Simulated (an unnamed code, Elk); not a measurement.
**Deep levels in AlRh**

```xyz
2
Lattice="2.9773 0.0000 0.0000 0.0000 2.9773 0.0000 0.0000 0.0000 2.9773" Properties=species:S:1:pos:R:3 pbc="T T T"
Al    0.0000    0.0000    0.0000
Rh    1.4887    1.4887    1.4887
```

Atom numbers follow the list: Al1, Rh2.

The cell is the one relaxed in the Materials Project (mp-364), not relaxed further here; entries there can be hypothetical.

Level of theory: DFT, PBE, all-electron APW+lo, Dirac cores, scalar-relativistic bands (Elk 11.2.3 with local patches).

Sampling and basis: a Γ-centred 11×11×11 k mesh, Fermi–Dirac smearing of 0.0272 eV, R·Kmax = 8 on the mean sphere radius, lmax = 10, no spin polarisation; Elk's stock basis has no local orbital for empty d or f shells, so empty levels can lie too high; the unnamed code's LAPW agrees with Elk's plain run of this crystal in finding no gap (where the two part, Elk's levels and gaps are left out).

Levels are Kohn–Sham eigenvalues in eV below the Fermi level. Cores are solved by the Dirac equation on point nuclei, without Breit or QED terms; the bands are scalar-relativistic. These are initial-state values: measured binding energies are usually larger (except deep s levels of the heaviest atoms), while splittings and shifts carry over better.

Al1 (sphere radius 2.05 bohr, 11.04 e inside): 1s 1506.24, 2s 103.49

List the core levels of Rh2.

1s 23023.4, 2s 3334.3, 2p1/2 3086.8, 2p3/2 2942.2, 3s 593.08, 3p1/2 496.23, 3p3/2 471.35, 3d3/2 299.96, 3d5/2 295.05.

Shifts from these values (positive: deeper below the Fermi level) under changes of the run:

```json
{"change": "volume scaled by 1.04", "Al1 1s (eV)": "+0.07", "Al1 2s (eV)": "+0.02", "Rh2 1s (eV)": "-0.07", "Rh2 3d5/2 (eV)": "-0.09"}
{"change": "functional revPBE", "Al1 1s (eV)": "+0.43", "Al1 2s (eV)": "+0.17", "Rh2 1s (eV)": "+1.03", "Rh2 3d5/2 (eV)": "-0.03"}
{"change": "functional PBEsol", "Al1 1s (eV)": "-3.43", "Al1 2s (eV)": "-0.45", "Rh2 1s (eV)": "-13.42", "Rh2 3d5/2 (eV)": "+0.01"}
{"change": "volume scaled by 0.96", "Al1 1s (eV)": "-0.06", "Al1 2s (eV)": "-0.02", "Rh2 1s (eV)": "+0.08", "Rh2 3d5/2 (eV)": "+0.10"}
```

Wall time with 2 atoms in the input: unnamed code, 16 s, on one thread (processor not recorded). Time covers all that its run computed. The unnamed code was a development build.
